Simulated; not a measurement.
# W (bcc type): a relaxation

Aim: a sound relaxation of W (bcc type).

Program: an electronic-structure code. Level of theory: DFT, PBE, PAW with the program's default frozen-core files, scalar-relativistic. These are calculated values, not measurements.

**Experimental background.**

α-Tungsten is a body-centred cubic metal (Im-3m) whose partly filled 5d band binds it strongly, making it stiff and slow to expand on heating.

Synchrotron diffraction with Rietveld refinement gives a = 3.16047 ± 0.00006 Å for as-printed pure tungsten and 3.16162 ± 0.00004 Å for the tungsten matrix of an as-printed alloy with 0.5 ZrC, which has the larger microstrain [1]. Both lie 0.1–0.2 % below the usual room-temperature constant, far outside the fit errors. Thermal and zero-point expansion together make the room-temperature constant roughly 0.005 Å larger than a static one, so this offset matters in a comparison.

In a 20 nm film between HfO₂ layers on sapphire, the (110) spacing was 0.2252 nm at 1520 °C and 0.2239 nm after cooling to room temperature, with almost all the stress released [6]. Before that relaxation, the same kind of film expanded by 4 × 10⁻⁶ K⁻¹ up to 200 °C, which the source finds in good agreement with bulk tungsten [6]. Substrate curvature gives a mean of 5.1 × 10⁻⁶ K⁻¹ for a nanocrystalline film on silicon, in a study that finds expansion to depend on nanostructure [7]. The two coefficients also differ in direction, out of plane for the first and in plane for the second, and in temperature range.

Surface Brillouin spectroscopy on bulk polycrystalline tungsten, analysed as isotropic, gives E = 387 ± 17 GPa, G = 152.5 ± 4.5 GPa, K = 307 ± 16 GPa and a Poisson ratio of 0.288 ± 0.001, with K bounded above by the literature value [3]. An earlier static compression to 200 GPa, quoted in [2], also gives 307 GPa, with a pressure derivative of 4.53. Because of the bound, the match in K is weak confirmation. A sputtered layer squeezed between diamond micro-anvils reached a = 2.6659 ± 0.0015 Å, from which two equations of state give 423–516 GPa [2]. That point therefore cannot test an equation of state independently.

Hard X-ray photoemission at 5.93 keV on an argon-sputtered polycrystalline foil places the core levels, each to ± 0.05 eV, at 31.3 and 33.5 eV (4f₇/₂, 4f₅/₂), 36.9 and 47.6 eV (5p₃/₂, 5p₁/₂), 75.2 eV (5s), 243.4 and 255.9 eV (4d₅/₂, 4d₃/₂), 1806.3 and 1868.4 eV (3d₅/₂, 3d₃/₂), 2277.5 and 2571.3 eV (3p₃/₂, 3p₁/₂) and 2817.3 eV (3s) [4]. Soft X-ray positions differ by up to 0.3 eV, and the 3p and 3s lines are more than 10 eV wide [4]. An earlier Au Mα measurement, quoted in [4], put 3d₅/₂ at 1807.6 eV. These energies include relaxation around the core hole; semi-local Kohn–Sham eigenvalues lie shallower.

With the metal's L₃ edge set at 10206 eV, the 2p₃/₂ → 5d resonance of a metal disc peaks at 10208 eV, and an emission feature near −35 eV relative to the Fermi energy is assigned to the 4f orbitals alongside a calculated density of states [5]. The photoemission 4f energies are the sharper reference.

Sources

[1] "Alloying Effects on the Microstructure and Properties of Laser Additively Manufactured Tungsten Materials" (2023, arXiv:2311.02034)
[2] "Rapid Growth of Nanocrystalline Diamond on Single Crystal Diamond for Studies on Materials under Extreme Conditions" (2018, doi:10.1038/s41598-018-19915-9)
[3] "Amorphous, ultra-nano- and nano-crystalline tungsten-based coatings grown by Pulsed Laser Deposition: mechanical characterization by Surface Brillouin Spectroscopy" (2017, arXiv:1710.07581)
[4] "Lifetime effects and satellites in the photoelectron spectrum of tungsten metal" (2021, arXiv:2109.04761)
[5] "Comparative study of the around-Fermi electronic structure of 5d metals and metal-oxides by means of high-resolution X-ray emission and absorption spectroscopies" (2020, doi:10.1107/S1600577520003690)
[6] "Structural degradation of tungsten sandwiched in hafnia layers determined by in-situ XRD up to 1520 °C" (2021, doi:10.1038/s41598-021-82821-0)
[7] "Coefficient of thermal expansion of nanostructured tungsten based coatings assessed by thermally induced substrate curvature method" (2017, arXiv:1710.08183)

This is context; the session makes no direct comparison.

**1. Starting point**

Symmetry: Im-3m, No. 229, cubic system. Conventional cell: a = 3.184 Å, b = 3.184 Å, c = 3.184 Å, α = 90.00°, β = 90.00°, γ = 90.00°. Around W (site symmetry m-3m) lie 8 W at 2.76 Å.

Structure file:

```
W
1.0
    -1.59218    1.59218    1.59218
     1.59218   -1.59218    1.59218
     1.59218    1.59218   -1.59218
W
1
Direct
  0.00000 0.00000 0.00000
```

**2. The calculation**

File input.yaml:

```yaml
crystal:
  lattice:
    - [-1.5921819128, 1.5921819128, 1.5921819128]
    - [1.5921819128, -1.5921819128, 1.5921819128]
    - [1.5921819128, 1.5921819128, -1.5921819128]
  atoms:
    - { symbol: W, position: [0.0, 0.0, 0.0] }
kpoints:
  mp_grid: { grid: [19, 19, 19] }
scf:
  occupations: { method: fermi_dirac, width: 0.08 }
  max_iter: 60
hamiltonian:
  xc: pbe
  pseudopotentials: { kind: paw }
output:
  forces: true
  stress: true
relax:
  f_tol: 0.005
  max_steps: 40
  cell: {}
  max_displacement: 5.0
```

Command:

```sh
> dft run input.yaml --threads 1 --pin off --max-ram 3584MiB --backend cpu --events-out ev --progress --plain --runs-dir out
```

**Question.** How will this run end, and is anything wrong with its input?

This run ends as converged. That alone doesn't make the input a sound one.

The suspect setting: relax.max_displacement is 5.0. What could go wrong: steps too long. It still converged here, which does not make the setting sound.

Run again and compare: delete relax.max_displacement (the default then holds).

Timing: of two timed runs behind this, the shorter took 4.8 s of wall time and the longer 5.1 s, on one thread of Intel Xeon Platinum 8488C (Sapphire Rapids). The hosts were shared, and the program was a development build.
